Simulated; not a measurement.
Ni on a mismatched substrate

Method: DFT PBEsol, scalar-relativistic, plane waves, PAW. Settings: 420 eV cutoff, 22×22×16 k-mesh, Gaussian smearing of 0.10 eV, collinear spin.

Starting point, cell and atoms relaxed:

```
Ni
1.0
     1.73157    1.73157    0.00000
    -1.73157    1.73157    0.00000
     0.00000    0.00000    3.46315
Ni
2
Direct
  0.00000 0.00000 0.00000
  0.50000 0.50000 0.50000
```

The a-b plane is strained alike in both directions, as on a substrate, while c and the atoms relax within the symmetry that the strain leaves. Stress is positive in compression; energies are free energies at the smearing used, per atom. In a metal the modulus and the response of c depend on the k mesh and the smearing, and in simple metals such as Al they can be off by tens of per cent.

| strain (%) | c (Å) | σ in plane (GPa) | ΔE (meV/atom) |
| --- | --- | --- | --- |
| -3.0 | 3.5787 | 10.89 | 20.08 |
| -2.0 | 3.5404 | 6.84 | 8.62 |
| -1.0 | 3.5016 | 3.26 | 2.11 |
| +0.0 | 3.4632 | 0.04 | 0.00 |
| +1.0 | 3.4218 | -2.65 | 1.72 |
| +2.0 | 3.3802 | -4.99 | 6.69 |
| +3.0 | 3.3374 | -6.95 | 14.44 |

**Question.** Get the biaxial modulus twice, from the stresses and from the energies of the innermost pair.

**Answer.** From stress: M = −Δσ/Δε = (3.26 − (-2.65)) / 0.020 = 295 GPa. Two in-plane directions each store σε/2, so the energy density is Mε²: M = (mean ΔE)/(V ε²) = 1.91 meV / (10.384 Å³ × 0.010²) × 0.16022 GPa Å³/meV = 295 GPa. The two agree.

**Question.** How well does Mε², with M from the stresses, predict the outermost points?

**Answer.** 17.2 meV predicted against 20.1 computed at -3.0 %; 17.2 meV predicted against 14.4 computed at +3.0 %. Compression costs more than stretching, the usual sign of bonds that stiffen as they shorten.

**Question.** How does c respond, and up to what thickness can a film with 1 % or 2 % misfit stay coherent on a thick substrate?

**Answer.** c answers with ε_c = −1.15 ε. In an isotropic solid that ratio is 2ν/(1 − ν), so ν = r/(2 + r) = 0.37. A film of thickness h stores Mε²h per area, 29.5 mJ/m² per nm at 1 %. The Matthews–Blakeslee balance for pure edge misfit dislocations, h = b/(8πf(1 + ν)) × (ln(h/b) + 1), with b taken as the in-plane vector a = 2.45 Å, solved by iteration, gives 2.3 nm at f = 1 % and 0.8 nm at 2 %. This is an isotropic estimate in which the moduli cancel; the real Burgers vector, glide system, anisotropy and slow kinetics can shift it by a factor of a few, mostly upward.

Wall time of the runs with 2 atoms in the input, where recorded: PBEsol single point, 57 s on one thread of Intel Xeon Platinum 8259CL (Skylake/Cascade Lake); PBEsol cell relaxation (6 runs), 2.2 to 3.2 min each on one thread of Intel Xeon Platinum 8488C (Sapphire Rapids). Launch command: `dft run input.yaml --threads 1 --pin off --max-ram 2560MiB --backend cpu --events-out ev --progress --plain --runs-dir out`. This isn't a like-for-like benchmark. The hosts were shared, and the program was a development build.
